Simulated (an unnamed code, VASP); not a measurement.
## Two plane-wave programs on CdO (Monteponite)

INCAR

```
SYSTEM = CdO
  PREC = Accurate
  ENCUT = 600
  EDIFF = 1E-7
  ISMEAR = -1
  SIGMA = 0.05
  LREAL = .False.
  LASPH = .True.
  NELM = 100
  ALGO = Normal
  ISIF = 3
  LWAVE = .False.
  LCHARG = .False.
  GGA = B5
  ALDAX = 1.0
  AGGAX = 1.0
  AGGAC = 1.0
  ALDAC = 0.0
  IVDW = 13
  VDW_S6 = 1.0
  VDW_S8 = 2.34076671
  VDW_A1 = 0.44488865
  VDW_A2 = 4.0933009
  IBRION = 2
  NSW = 40
  EDIFFG = -0.01
```

File KPOINTS:

```
regular mesh
0
Gamma
  10 10 10
  0 0 0
```

The input POSCAR:

```
CdO
1.0
    0.0000000000      2.3495000000      2.3495000000
    2.3495000000      0.0000000000      2.3495000000
    2.3495000000      2.3495000000      0.0000000000
Cd O
1 1
Direct
    0.0000000000      0.0000000000      0.0000000000
    0.5000000000      0.5000000000      0.5000000000
```

File input.yaml:

```yaml
crystal:
  lattice:
    - [0.0, 2.3495, 2.3495]
    - [2.3495, 0.0, 2.3495]
    - [2.3495, 2.3495, 0.0]
  atoms:
    - { symbol: Cd, position: [0.0, 0.0, 0.0] }
    - { symbol: O, position: [0.5, 0.5, 0.5] }
hamiltonian:
  xc: blyp
  pseudopotentials: { kind: paw }
  dispersion: d4
kpoints:
  mp_grid: { grid: [10, 10, 10] }
scf:
  occupations: { method: fermi_dirac, width: 0.05 }
output:
  forces: true
  stress: true
relax:
  f_tol: 0.01
  max_steps: 40
  cell: { stress_tol: 0.05 }
```

Alike in both runs: task relaxation of cell and atoms; functional BLYP; dispersion D4; k mesh 10 × 10 × 10; occupations fermi-dirac, width 0.05 eV; no spin polarisation.

|  | VASP | unnamed code |
| --- | --- | --- |
| version | VASP 6.6.1 | unnamed code |
| potentials or method | VASP PAW PBE potentials, release 64 (Cd, O) | unnamed-code PAW |
| plane-wave cutoff (eV) | 600 | 420 |
| valence electrons in the cell | 18 | 26 |

The unnamed code gave:

- relaxed volume (Å³/atom): 13.42
- relaxed cell length with the largest relative difference (Å): 3.360
- energy change over the relaxation (meV/atom): -7

Q: What did VASP give for the same quantities?

A: Relaxed volume (Å³/atom): 13.55; relaxed cell length with the largest relative difference (Å): 3.372; energy change over the relaxation (meV/atom): -11.

The two sets of potentials don't hold the same shells in valence.

Caveats: the PAW data sets were made with another functional, which shifts forces and pressure a little (VASP); pairwise dispersion overbinds metals, which lowers pressure and volume (VASP); the plane-wave basis is chosen anew once the cell has moved, so the energies of steps on either side of that aren't comparable (unnamed code); the pressure holds a Pulay correction of +0.6 GPa for the finite cutoff (unnamed code); the PAW data sets come from PBE, with cores solved anew for the run's functional, which leaves a small shift of forces and pressure (unnamed code). Zero-point motion and thermal expansion aren't in these numbers.

Run times:

- unnamed code: 5.3 s of wall time on 2 threads of an Arm Neoverse V1, started by `dft run input.yaml --threads 2 --pin off --max-ram 5632MiB --backend cpu --events-out ev --progress --plain --runs-dir out`.

Each time is that of a single run on a shared host, so it is rough. The unnamed code's time covers its whole relaxation, of 7 steps. The unnamed code was a development build.
